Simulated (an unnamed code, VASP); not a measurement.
# Si53PtC54 (Pt_Si): VASP beside the unnamed code

Wanted: the spread between two codes on one cell, functional and k mesh. The cell is taken from a series of runs on this material, whose earlier steps may have relaxed, scaled, displaced or heated it; both programs get it as it stands.

Calculated with the unnamed code; plane waves, with VASP 6.6.1 beside it; r2SCAN.

### Step 1. Starting point

The cell holds 108 atoms: 53 Si, 54 C and 1 Pt. Cell: a = 9.236 Å, b = 9.236 Å, c = 15.108 Å, α = 90.0°, β = 90.0°, γ = 120.0°. It derives from SiC (SiC (P6_3mc)). Nearest the centre at fractional (0.667, 0.667, 0.500): Pt108 at 0.05 Å, C88 at 2.05 Å, C103 at 2.06 Å, C82 at 2.07 Å, C106 at 2.09 Å, Si47 at 3.07 Å, Si17 at 3.08 Å, Si41 at 3.08 Å. The cell carries charge −1.

### Step 2. The unnamed code: single point, r2SCAN

The unnamed code runs on its PAW soft_1 files.

With cell and atoms fixed, the geometry can't cause a difference; cores, projectors, grids and the points listed under the comparison can.

The input, input.yaml:

```yaml
crystal:
  checkpoint: "../qm1_M1.relax.run"
  host: checkpoint
total_charge: -1
basis:
  ecutwfc: 500
  xc_grid: 2
hamiltonian:
  xc: r2scan
  pseudopotentials: { kind: paw, paw: { folder: soft_1 } }
kpoints:
  mp_grid: { grid: [2, 2, 2], shift: [0.5, 0.5, 0.5] }
magnetization:
  spin_polarized: true
  initial_magnetization: 1
  spin_locking: { lock_magnetization: hard }
scf:
  occupations: { method: fermi_dirac, width: 0.01 }
  max_iter: 80
output:
  forces: true
  eigenvalues: true
  charged_corrections:
    epsilon: [7.09, 7.09, 7.35]
    static_epsilon: [10.43, 10.43, 10.95]
    defect_position: [0.666667, 0.666667, 0.499722]
  eigenstates: { localisation: true }
  populations: true
  efg: {}
checkpoint:
  read: "../qm1_M1.relax.run"
  write: "../qm1_M1.point.run"
  compress: false
  write_wavefunctions: false
  write_every: 100000
```

Command:

```bash
$ dft run input.yaml --threads 4 --pin off --max-ram 15073MiB --backend cpu --events-out ev --progress --plain --runs-dir out
```

Numbers of over 12 decimals in the logs are rounded to 6 here.

The log of the run:

```text
Warning: This run holds its total moment fixed (magnetization.spin_locking.lock_magnetization: hard) and mixes its density by anderson or broyden (scf.mixing.algorithm, typed or taken by auto). Slabs with a fixed moment have converged under broyden above another state at the same moment, at the default mixing steps and at smaller ones, and under scf.lower_state_search: standard, light or off a state that such a mixer [...]
crystal.checkpoint: the structure is that of <dir>, a `relax` run, at its step 7: its result, under r2scan at a charge of -1 e; 108 atoms read, 0 with a starting moment; crystal.structure_sha256 for this input is
Pt: output.efg is read without spin–orbit coupling, which moves field gradients at and beside such atoms by some per cent and up to a factor of two; PAW files take it under magnetization.noncollinear and magnetization.spin_orbit
Engine: dft, aarch64-unknown-linux-gnu
Pseudopotentials: kind: paw
Pseudopotential: Si, paw, valence charge 4, recommended cutoff 500 eV (meta_gga), soft_1/Si.paw
Pseudopotential: C, paw, valence charge 4, recommended cutoff 500 eV (meta_gga), soft_1/C.paw
Pseudopotential: Pt, paw, valence charge 18, recommended cutoff 500 eV (meta_gga), soft_1/Pt.paw
Functional definition: r2SCAN
  parameter k0 = 0.174
  parameter k1 = 0.065
  parameter a1 = 4.9479
  exchange = r2scan_x(k0 = k0, k1 = k1, a1 = a1)
  correlation = r2scan_c
Crystal: 108 atoms, lattice volume = 1116.095 Å³
Basis set: ecut = 500 eV, 28399 PW (Γ), exchange–correlation on 144×144×240 points (8 copies of the dense FFT grid, shifted against one another)
Bands: 332, of which v1, the nominal top of the filled ones, is band 224 counted from 1 (223 counted from 0)
Symmetry: 1 space group operations
Space group: P1 (ITA 1), of the structure as read, at distance tolerance 1.0e-4 Å
Magnetic group: BNS 1.1 (UNI 1), of the structure as read, at distance tolerance 1.0e-4 Å
k-points: 4 of 8 (time reversal used)
Non-local potential: Si, projectors of the file, l = 0: 2, l = 1: 2, l = 2: 1
Non-local potential: C, projectors of the file, l = 0: 2, l = 1: 2, l = 2: 1
Non-local potential: Pt, projectors of the file, l = 0: 3, l = 1: 2, l = 2: 2, l = 3: 1
PAW form: soft (Blöchl's): semilocal exchange-correlation on the pseudo side does not see the compensation charge
PAW frozen core: Si, regenerated for the run's functional (the file was generated under x = pbe(κ = 0.804, μ = 0.219515), c = pbe(β = 0.066725))
PAW frozen core: C, regenerated for the run's functional (the file was generated under x = pbe(κ = 0.804, μ = 0.219515), c = pbe(β = 0.066725))
PAW frozen core: Pt, regenerated for the run's functional (the file was generated under x = pbe(κ = 0.804, μ = 0.219515), c = pbe(β = 0.066725))
PAW one-centre angular grid: Si, 302 points (default); XC on 160 Gauss nodes
PAW one-centre angular grid: C, 302 points (default); XC on 219 of its mesh's 2255 points in the sphere
PAW one-centre angular grid: Pt, 590 points (default); XC on 160 Gauss nodes
Initial density: read from a saved state, or passed on in memory by an earlier SCF of this step, an earlier step, the calling program or the single point that the run made first
Stability of the state it starts from, as read at its close in the collinear treatment: not read, because the mixer in use, unlike msr1, does not test its closes by its own steps (another_mixer); its run was given moments
Starting moments: Σ|m| = 1 μB on 108 of 108 sites; this step starts from the density that it was given
Initial wavefunctions: pseudopotential atomic-orbital guess — the wavefunctions supplied were not used: k-point sampling differs
Functional: x = r2scan, c = r2scan; τ floored in thin density (d = 2e-4 eV/Å³)
iter 1 solved again at ethr=4.94e-5 eV; its pass at ethr=3.10e-3 eV (dr2=2.21e-1 eV) is discarded
SCF iter   1: F=—  HF=-60014.675890 eV  |F-HF|=—  |Δ(HF+E_count)|=         —  Δρ=2.36e-3 (↑2.36e-3 ↓2.14e-3)  dr2=2.19e-1  dr2_τ=2.87e-3  dr2_m=2.42e-3  M=1.000 μB ∫|m|=2.007 μB  β_m=1.20  ethr=4.94e-5  ⟨swp⟩=6.8  Hψ=19200  notcnv=0
preconditioner: auto → Resta (q_TF=auto, 2.342 Å⁻¹)  ε∞=4.4  [insulator: Δε(μ)=0.105 eV  Ē_g=12.680 eV  σ=0.010 eV  W_gap=0.99  n_scr=244 (ndim 8)  ℏωp=23.3 eV  f_vac=0.000  D(μ)=0.45/eV (n_scr^D=0)  ε∞_Penn≈4.4]
spin=Collinear: Resta preconditioning applied to the charge; magnetization (m = ρ↑ − ρ↓) channel mixes plain (no charge-response kernel on spin).
[...]
k-point 3 ↓: bands = [... 220 lower, 9.3647, 9.5021, 11.2123, 11.4670, 11.6972, 12.2023, 12.6053, 12.9447, ... 104 higher]
--- Löwdin populations: 108 sites ---
  site symbol       q [e]    m [muB]
     0     Si      2.9385     0.0000
     1     Si      2.9402    -0.0004
     2     Si      2.9500     0.0006
     3     Si      2.9543     0.0002
     4     Si      2.9504    -0.0090
     5     Si      2.9528     0.0001
     6      C      4.9906     0.0005
     7      C      4.9898     0.0022
     8      C      4.9740     0.0006
     9      C      4.9781    -0.0003
    10      C      4.9953    -0.0154
    11      C      4.9779     0.0002
    12     Si      2.9395     0.0004
    13     Si      2.9393     0.0008
    14     Si      2.9493     0.0015
    15     Si      2.9540     0.0000
    16     Si      2.9518     0.0002
    17     Si      2.9543     0.0001
    18      C      4.9888     0.0002
    19      C      4.9891     0.0008
    20      C      4.9742    -0.0011
    21      C      4.9757     0.0007
    22      C      4.9838     0.0009
    23      C      4.9779    -0.0001
[...]
100     Pt     17.1590     0.2695
   101     Si      2.9535     0.0000
   102      C      4.9898     0.0012
   103      C      4.9570     0.2201
   104      C      4.9786     0.0071
   105      C      4.9813     0.0094
   106      C      4.9469     0.2145
   107      C      4.9779     0.0004
  spilling = 0.010310 (of n_electrons = 447.000000)
```

Wall time 10 min (4 threads of Arm Neoverse V1, shared host); peak memory 9.4 GiB.

### Step 3. VASP: single point, r2SCAN

The same cell, functional, mesh and smearing now go to VASP, with its own data sets.

Lines of VASP's logs that name or quote its potential files are left out.

The input, INCAR:

```
SYSTEM = Si53PtC54
PREC = Accurate
ENCUT = 580
EDIFF = 1E-06
NELM = 200
ISMEAR = -1
SIGMA = 0.01
LREAL = Auto
ALGO = Normal
METAGGA = R2SCAN
LASPH = .TRUE.
NELECT = 439
NBANDS = 295
ISPIN = 2
MAGMOM = -0 -0 0 0 -0 0 0 0 0 0 0 0 0 0 -0 0 0 -0 -0 -0 0 0 0 0 0 0 0 0 0 -0 0 0 0 0 0 -0 0 0 -0 0 -0 0 0 0 0 0 0 0 0 0 0 -0 0 0 0 0 -0 -0.01 0 0 0 -0 0 -0 -0 -0 0 0.02 0 0.04 0 0 -0 -0.01 -0 -0.01 0 0 0 0 0.01 -0.09 0 -0 0 0.02 0 0.09 0 0 0 0 0 0 0 0 -0 0 0 0 0 0 0.1 0 0.01 0.09 0 0.19
LMAXMIX = 4
LORBIT = 11
LWAVE = .FALSE.
LCHARG = .FALSE.
ISIF = 2
ISYM = 0
NUPDOWN = 1
GGA_COMPAT = .FALSE.
LMIXTAU = .TRUE.
```

The input, POSCAR:

```
Si53PtC54
1.0
    9.2359949282      0.0000000000      0.0000000000
   -4.6179974641      7.9986062370      0.0000000000
    0.0000000000      0.0000000000     15.1078644027
Si C Pt
53 54 1
Direct
    0.1118374586      0.2221122142      0.8327111888
    0.2222404589      0.1118918727      0.3327509799
[... 2 atom lines left out ...]
    0.0023767431      0.0030318679      0.4996050133
[... 2 atom lines left out ...]
    0.2224081770      0.4451363283      0.3334807129
    0.2218506113      0.4448039646      0.6661690830
[... 1 atom line left out ...]
    0.9983636381      0.3349446558      0.5000598007
[... 5 atom lines left out ...]
    0.0016360961      0.6707489391      0.4995699348
[... 8 atom lines left out ...]
    0.5543362246      0.4439568603      0.3318804747
    0.5531559811      0.4435063025      0.6666934016
[... 1 atom line left out ...]
    0.3306222737      0.3318820938      0.4997342019
[... 2 atom lines left out ...]
    0.5561035073      0.7776775595      0.3326622515
    0.5550692745      0.7784758017      0.6686586575
[... 1 atom line left out ...]
    0.3323807533      0.6659468286      0.5003527978
[... 2 atom lines left out ...]
    0.8887635808      0.1114068913      0.3334856516
    0.8890419333      0.1118549567      0.6661452068
[... 1 atom line left out ...]
    0.6673685826      0.0005415855      0.5004079414
[... 2 atom lines left out ...]
    0.8883686828      0.4456710101      0.3333997714
    0.8881807943      0.4458020005      0.6659323652
[... 1 atom line left out ...]
    0.6635224073      0.3330303049      0.4996867857
[... 2 atom lines left out ...]
    0.8903711106      0.7796940119      0.3317709180
    0.8909095506      0.7808849876      0.6664996896
[... 3 atom lines left out ...]
    0.0006817838      0.0017999895      0.3739572372
[... 2 atom lines left out ...]
    0.2218500419      0.1125888757      0.5412731805
[... 5 atom lines left out ...]
    0.2200681370      0.4439264787      0.5416522043
[... 2 atom lines left out ...]
    0.0006390315      0.6684742687      0.3741663671
    0.1131307070      0.8901340539      0.7097795593
[... 1 atom line left out ...]
    0.2230402676      0.7786372985      0.5419415485
[... 3 atom lines left out ...]
    0.4439533731      0.2210242770      0.7097215552
[... 1 atom line left out ...]
    0.5551167674      0.1110201208      0.5419525645
[... 2 atom lines left out ...]
    0.3322389213      0.3334689917      0.3740783793
    0.4433874097      0.5552931038      0.7091041365
    0.5548104361      0.4430075344      0.2065478431
    0.5377035149      0.4222795591      0.5450001082
[... 2 atom lines left out ...]
    0.3336726645      0.6675715990      0.3748326290
    0.4441498472      0.8899495133      0.7101051689
    0.5554772897      0.7786144445      0.2071944992
    0.5457702259      0.7855669566      0.5473074260
[... 2 atom lines left out ...]
    0.6662271578      0.0000943569      0.3748910129
[... 2 atom lines left out ...]
    0.8896203108      0.1130938152      0.5416445485
[... 2 atom lines left out ...]
    0.6655470577      0.3336587623      0.3742780807
    0.7774512653      0.5566239803      0.7078341021
[... 1 atom line left out ...]
    0.8874514770      0.4466502938      0.5411767495
[... 2 atom lines left out ...]
    0.6682418012      0.6662895472      0.3636370974
    0.7786068010      0.8902968602      0.7089164890
    0.8913434052      0.7793516843      0.2064103842
    0.9138803108      0.7965666003      0.5449385618
[... 1 atom line left out ...]
    0.6693467685      0.6674307941      0.5029173462
```

The input, KPOINTS:

```
Points of the shifted mesh
8
Reciprocal
 0.2500000000  0.2500000000  0.2500000000 1
 0.2500000000  0.2500000000  0.7500000000 1
 0.2500000000  0.7500000000  0.2500000000 1
 0.2500000000  0.7500000000  0.7500000000 1
 0.7500000000  0.2500000000  0.2500000000 1
 0.7500000000  0.2500000000  0.7500000000 1
 0.7500000000  0.7500000000  0.2500000000 1
 0.7500000000  0.7500000000  0.7500000000 1
```

PAW data sets: Si, C and Pt (PBE family, release 64).

Command:

```bash
$ export OMP_NUM_THREADS=3
$ mpirun -np 1 vasp_std
```

The log of the run:

```text
[banner, memory and clock lines left out]
running    1 mpi-ranks, on    1 nodes
[...]
Offloading initialized ...    1 GPUs detected
[...]
|                                                                             |
|               ----> ADVICE to this user running VASP <----                  |
|                                                                             |
|     You enforced a specific xc type in the INCAR file but a different       |
|     [... a line on the potential file left out ...]
|     I HOPE YOU KNOW WHAT YOU ARE DOING!                                     |
|                                                                             |

 LDA part: xc-table for (None), standard interpolation
 POSCAR, INCAR and KPOINTS ok, starting setup
[...]
entering main loop
       N       E                     dE             d eps       ncg     rms          rms(c)
DAV:   1     0.125575670945E+04    0.12558E+04   -0.22197E+05  9440   0.152E+03
DAV:   2    -0.106390028132E+04   -0.23197E+04   -0.21913E+04 11408   0.260E+02
DAV:   3    -0.123551574531E+04   -0.17162E+03   -0.16952E+03 11496   0.651E+01
DAV:   4    -0.123957368570E+04   -0.40579E+01   -0.40363E+01 11368   0.108E+01
DAV:   5    -0.123968768245E+04   -0.11400E+00   -0.11379E+00 11448   0.171E+00BRMIX: very serious problems
 the old and the new charge density differ
 old charge density:   438.00000 new  439.00000
    0.713E+01
DAV:   6    -0.107145724641E+04    0.16823E+03   -0.30050E+02 10968   0.261E+01    0.472E+01
DAV:   7    -0.107106612863E+04    0.39112E+00   -0.54818E+01 10848   0.200E+01    0.233E+01
DAV:   8    -0.107144645443E+04   -0.38033E+00   -0.71164E+00 10864   0.542E+00    0.106E+01
DAV:   9    -0.107160234733E+04   -0.15589E+00   -0.95109E-01 10840   0.187E+00    0.431E+00
[...]
DAV:  17    -0.107165429659E+04   -0.54199E-05   -0.25185E-05 11040   0.853E-03    0.116E-02
DAV:  18    -0.107165429821E+04   -0.16253E-05   -0.29625E-06  7088   0.320E-03    0.632E-03
DAV:  19    -0.107165429877E+04   -0.56147E-06   -0.16355E-06  6072   0.212E-03
   1 F= -.10716543E+04 E0= -.10716543E+04  d E =-.256282E-05  mag=     0.9992
```

OUTCAR, selected parts (step 3):

```text
  FREE ENERGIE OF THE ION-ELECTRON SYSTEM (eV)
  ---------------------------------------------------
  free  energy   TOTEN  =     -1071.6542987722 eV

  energy  without entropy=    -1071.6542962094  energy(sigma->0) =    -1071.65429749

 magnetization (x)
# of ion       s       p       d       tot
------------------------------------------
    1        0.000  -0.000   0.000  -0.000
    2       -0.000  -0.000   0.000  -0.000
    3        0.000   0.000   0.000   0.000
    4       -0.000   0.000   0.000   0.000
    5       -0.003  -0.004   0.000  -0.007
    6        0.000   0.000   0.000   0.000
    7        0.000   0.000   0.000   0.000
    8        0.000   0.000   0.000   0.000
    9        0.000   0.001   0.000   0.001
   10       -0.000   0.000   0.000   0.000
   11       -0.000  -0.000   0.000  -0.000
   12        0.000  -0.000   0.000  -0.000
   13        0.000   0.002   0.000   0.002
[...]
--------------------------------------------------
tot          0.042   0.344   0.216   0.602
```

The gap is read on the k-mesh alone, so it is an upper bound where the band edges lie off the mesh. The PAW data sets were made with PBE, which is usual practice but a small mismatch for other functionals.

### Step 4. Side by side

Known differences besides the potentials themselves: VASP starts from the moments at which the unnamed code ended; VASP keeps PBE cores, the unnamed code makes them for the functional; the cutoff is 500 eV in the unnamed code and 580 eV in VASP (PREC = Accurate, projectors in real space); site moments are counted in spheres of each program's own size. Total energies have different zeros and are not compared.

The two programs side by side:

```tsv
quantity	unnamed code	VASP	difference
total moment, fixed by the input (μB)	1.00	1.00	0.00
moment on Pt108 (μB)	0.19	0.32	-0.13
moment on C103 (μB)	0.10	0.09	+0.01
moment on C106 (μB)	0.09	0.09	0.00
moment on C88 (μB)	0.09	0.09	0.00
moment on C82 (μB)	-0.09	-0.09	0.00
```

Forces on 7 of the 108 atoms, those with the largest forces and the largest differences (eV/Å; atoms numbered as in POSCAR):

```tsv
atom	unnamed code x, y, z	VASP x, y, z
Si3	0.086, -0.017, 0.333	0.086, -0.017, 0.332
Si5	-0.291, 0.350, -0.332	-0.291, 0.337, -0.326
Si23	0.315, -0.179, -0.031	0.316, -0.181, -0.029
Si29	-0.432, 0.096, -0.268	-0.421, 0.096, -0.263
C82	0.736, 0.109, 0.552	0.736, 0.071, 0.562
C88	-0.394, 0.170, -0.141	-0.437, 0.197, -0.125
C106	0.306, -0.772, 0.264	0.338, -0.749, 0.280
```

The forces differ by 5.5 meV/Å r.m.s., which is 5.2 % of the r.m.s. force of 0.105 eV/Å (both taken over all components). The cell carries a charge of -1 e against a uniform background, so its pressure also hangs on how the neutralising background is counted, and in a defect's cell a gap may be the spacing between its levels.

### Step 5. What came out

| Property | Result |
| --- | --- |
| r.m.s. force difference (single point, r2SCAN) | 5.5 meV/Å |

In words: The r.m.s. force difference is 5.5 meV/Å (single point, r2SCAN), within the 12 meV/Å picked in this series as the mark of a large difference. The data sets hold unlike numbers of valence electrons (447 in the unnamed code and 439 in VASP), so part of the differences may come from the potentials. How closely two codes agree says nothing of how well the functional describes the real material.

[Lines on the potential files, build, host, timing and source positions are cut from VASP's logs without a mark.]

[Logs are printed without paths, hosts, clocks, repeated set-up lines and the standing remarks that a program may print on its own settings, such as how far it seeks lower states.]

[Hosts, paths, dates, database ids (printed as entryN), source tags and the programs' standing remarks are cut or masked in the printed files.]

[VASP runs that did not converge can be left out without a line of their own.]
